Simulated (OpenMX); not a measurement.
The system is SmS.

```
CELL_PARAMETERS angstrom
0.00000 2.94000 2.94000
2.94000 0.00000 2.94000
2.94000 2.94000 0.00000
ATOMIC_POSITIONS crystal
Sm 0.50000 0.50000 0.50000
S 0.00000 0.00000 0.00000
```

* Program: OpenMX 3.8.5
* Task: single point
* Functional: PBE
* Potentials or basis: OpenMX 2013 PBE set, Sm8.0-s3p2d2f1, S7.0-s2p2d1f1, grid cutoff 400 Ry
* k mesh: 9 × 9 × 9
* Occupations: fermi-dirac, width 0.05 eV
* Spin: collinear spin, ferromagnetic start
* Starting moments: [5.0, 0.0] μB

On this cell: pressure 0.4 GPa; largest force zero by symmetry; net moment 5.98 μB per cell; site moments Sm +6.06; S -0.07 μB; band gap on the k mesh none (metal or under the smearing width).

The same run follows on a disturbed copy (atoms moved at random, drawn with an rms of 0.05 Å):

```
Sm S
1.0
     0.00000    2.94000    2.94000
     2.94000    0.00000    2.94000
     2.94000    2.94000    0.00000
Sm S
1 1
Cartesian
  2.9647 2.9360 2.9484
  0.0196 -0.0240 -0.0313
```

Problem. What changes?

Solution. The energy (extrapolated to zero smearing) moves by +1.9 meV/atom; pressure 0.4 GPa; largest force 0.175 eV/Å; net moment 5.99 μB per cell; site moments Sm +6.06; S -0.07 μB; band gap on the k mesh none (metal or under the smearing width).

Forces on the atoms (eV/Å):
```
Sm  -0.021 -0.076 -0.157
S    0.018  0.077  0.154
```

Caveats: the magnetic or orbital state may not be the lowest; spin-orbit coupling is left out, which moves the levels of the heavy elements; the basis of atomic orbitals isn't converged, which shifts pressures, moduli and gaps; without U or exact exchange the f levels are misplaced, which can close gaps and shift moments and volumes.

Of two timed runs behind this (PBE single point; inputs of 2 atoms), the shorter took 5.8 min of wall time and the longer 6.5 min, on one thread of Arm Neoverse V2. Launch command: `openmx SmS.dat -nt 1 > SmS.std`. The hosts were shared, so the times are rough.
